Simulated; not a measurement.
Crystal: PdPt.

```xyz
2
Lattice="1.3834 0.7987 4.5604 -1.3834 0.7987 4.5604 0.0000 -1.5974 4.5604" Properties=species:S:1:pos:R:3 pbc="T T T"
Pt    0.0000    0.0000    6.8406
Pd    0.0000    0.0000    0.0000
```

The cell comes from a database or a generator and needn't be the stable form of this composition.

Program: an electronic-structure code. Alike in all runs: potentials or basis built-in PAW; no spin polarisation; cell as given; k mesh 6 × 6 × 6; smearing fermi-dirac 0.05 eV; the mesh is coarse, so values aren't converged.

Question: Order these runs on this cell by their pressure, lowest first.
A. level HSEsol; cutoff (eV) 420; points for each segment of the path 4
B. level r2SCANh; cutoff (eV) 500
C. level r2SCAN0; cutoff (eV) 500

Answer: A (-9.9 GPa), C (-6.5 GPa), B (-3.7 GPa).

Caveats: all runs use coarse meshes; the PAW data sets come from PBE, with cores solved anew for the run's functional, which leaves a small shift of forces and pressure; the thresholds are loose for stress.

Wall time of the runs with 2 atoms in the input: r2SCANh single point, 33 s; r2SCAN0 single point, 49 s; HSEsol band structure, 3.4 min. They ran on 2 threads of Arm Neoverse V1. This isn't a like-for-like benchmark. The hosts were shared, so the times are rough. The program was a development build.
